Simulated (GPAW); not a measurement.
## GdP in GPAW: convergence with density grid spacing (A)

The system is GdP.

```
CELL_PARAMETERS angstrom
0.00000 2.86994 2.86994
2.86994 0.00000 2.86994
2.86994 2.86994 0.00000
ATOMIC_POSITIONS crystal
Gd 0.00000 0.00000 0.00000
P 0.50000 0.50000 0.50000
```

The cell comes from a database or a generator and needn't be the stable form of this composition.

```yaml
Program: GPAW 26.7.0
Task: convergence study
Functional: LDA
Potentials_or_basis: the program's PAW data sets (release 1.2.1) made for this functional
Cutoff: 800 eV
Basis: pw
Grid_spacing: 0.24 Å
k_mesh: 6 × 6 × 6
Occupations: fermi-dirac, width 0.05 eV
Spin: collinear spin, ferromagnetic start
Starting_moments: "[7.0, 0.0] μB"
```

These are the settings of the first run; the series varies density grid spacing (A), with any setting tied to it.

Hardware: 1 thread of Arm Neoverse V1 (shared host).

Question: The values tried are 0.24, 0.2, 0.17, 0.15, 0.13, 0.11, 0.09, loosest first. From which on does the energy stay within 1 meV/atom of the tightest run that finished?

Answer: From 0.2 on.

```tsv
density grid spacing (A)	energy less the tightest run, at zero smearing (meV/atom)	SCF cycles	CPU time (s)	peak memory (GiB)
0.24	1.25	18	44	0.2
0.2	0.18	18	53	0.2
0.17	0.01	18	60	0.21
0.15	0.00	18	83	0.23
0.13	0.00	18	80	0.26
0.11	0.00	18	180	0.35
0.09	0.00	18	330	0.49
```

The tightest run that finished is the yardstick and may itself not be fully converged.

Caveat, for the tightest run too: one-centre terms of the f shell are cut off; a cell with one magnetic atom can't hold antiferromagnetic order, which such compounds often take. The state reached can hang on the start; a lower one may exist.
